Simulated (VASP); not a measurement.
CsMg3:

```
Cs Mg
1.0
     3.75260    0.00000    0.00000
     0.00000    4.90076    0.00000
     0.00000    0.00000    8.43452
Cs Mg
1 3
Direct
  0.50000 0.00000 0.13759
  0.50000 0.50000 0.74904
  0.00000 0.50000 0.44918
  0.00000 0.00000 0.66419
```

The cell comes from a database or a generator and needn't be the stable form of this composition.

```yaml
Program: VASP 6.6.1
Task: relaxation of cell and atoms
Functional: PBE
Potentials_or_basis: VASP PAW PBE potentials, release 64 (Cs_sv, Mg)
Cutoff: 600 eV
k_mesh: 5 × 5 × 3
Occupations: fermi-dirac, width 0.05 eV
Spin: no spin polarisation
```

At the start: pressure -0.1 GPa; volume 38.78 Å³/atom.

Question: How do energy, volume and symmetry change on relaxing?

Answer: Over 16 steps the energy falls by 8.0 meV/atom and the volume is 37.89 Å³/atom (-2.3 %); space group Pmm2 (No. 25, to 0.05 Å).

The path:
| step | energy change (eV) | largest force (eV/Å) | pressure (GPa) | volume (Å³) |
| --- | --- | --- | --- | --- |
| 1 | 0.0000 | 0.0846 | -0.08 | 155.12 |
| 2 | -0.0156 | 0.0556 | -0.10 | 154.69 |
| 3 | -0.0271 | 0.0227 | -0.10 | 153.85 |
| 4 | -0.0271 | 0.0226 | -0.10 | 153.83 |
| 5 | -0.0278 | 0.0201 | -0.03 | 153.07 |
| 6 | -0.0281 | 0.0172 | 0.05 | 152.21 |
| 7 | -0.0282 | 0.0193 | 0.07 | 151.99 |
| 8 | -0.0288 | 0.0180 | 0.06 | 151.98 |
| 9 | -0.0304 | 0.0218 | 0.05 | 151.91 |
| 10 | -0.0290 | 0.0570 | 0.04 | 151.71 |
| 11 | -0.0308 | 0.0318 | 0.05 | 151.87 |
| 12 | -0.0308 | 0.0361 | 0.04 | 151.85 |
| 13 | -0.0312 | 0.0362 | -0.04 | 152.57 |
| 14 | -0.0312 | 0.0362 | -0.05 | 152.58 |
| 15 | -0.0317 | 0.0266 | -0.03 | 152.28 |
| 16 | -0.0321 | 0.0036 | 0.01 | 151.58 |

Final structure:
```
CELL_PARAMETERS angstrom
3.64207 0.00000 0.00000
0.00000 5.11259 0.00000
0.00000 0.00000 8.14031
ATOMIC_POSITIONS crystal
Cs 0.50000 0.00000 0.13745
Mg 0.50000 0.50000 0.75104
Mg 0.00000 0.50000 0.44922
Mg 0.00000 0.00000 0.66228
```

The PBE cell relaxation behind this (4 atoms in its input) needed 2.7 min of wall time on one MPI rank of Intel Xeon 6975P-C (Granite Rapids). Launch command: `mpirun -np 1 vasp_std > vasp.out`. The host was shared with other jobs.
